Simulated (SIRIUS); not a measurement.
CuPt:

```
Pt Cu
1.0
     1.36230    0.78652    4.24445
    -1.36230    0.78652    4.24445
     0.00000   -1.57305    4.24445
Pt Cu
1 1
Direct
  0.50000 0.50000 0.50000
  0.00000 0.00000 0.00000
```

The cell comes from a database or a generator and needn't be the stable form of this composition.

- Program: SIRIUS 7.12.0
- Task: single point
- Functional: PBEsol
- Potentials or basis: all-electron FP-LAPW
- Cutoff: 210 eV
- Basis: apw+lo standard
- k mesh: 11 × 11 × 11
- Occupations: fermi-dirac, width 0.05 eV
- Spin: no spin polarisation

On this cell: largest force under 0.003 eV/Å; band gap on the k mesh none (metal or under the smearing width).

The same run follows on a disturbed copy (atoms moved at random):

```
CELL_PARAMETERS angstrom
1.36230 0.78652 4.24445
-1.36230 0.78652 4.24445
0.00000 -1.57305 4.24445
ATOMIC_POSITIONS crystal
Pt 0.50287 0.50280 0.48886
Cu 0.99536 0.98498 0.01210
```

**Question.** What changes?

**Answer.** The energy (extrapolated to zero smearing) moves by +2.1 meV/atom; largest force 0.159 eV/Å; band gap on the k mesh none (metal or under the smearing width).

Forces in eV/Å, atoms in the order of the input:
```
Pt   0.032 -0.128 -0.089
Cu  -0.031  0.127  0.089
```

Run times: of two timed runs behind this (PBEsol single point; inputs of 2 atoms), the shorter needed 3.4 min of wall time and the longer 13 min, on one thread of Arm Neoverse V2. The hosts were shared with other jobs.
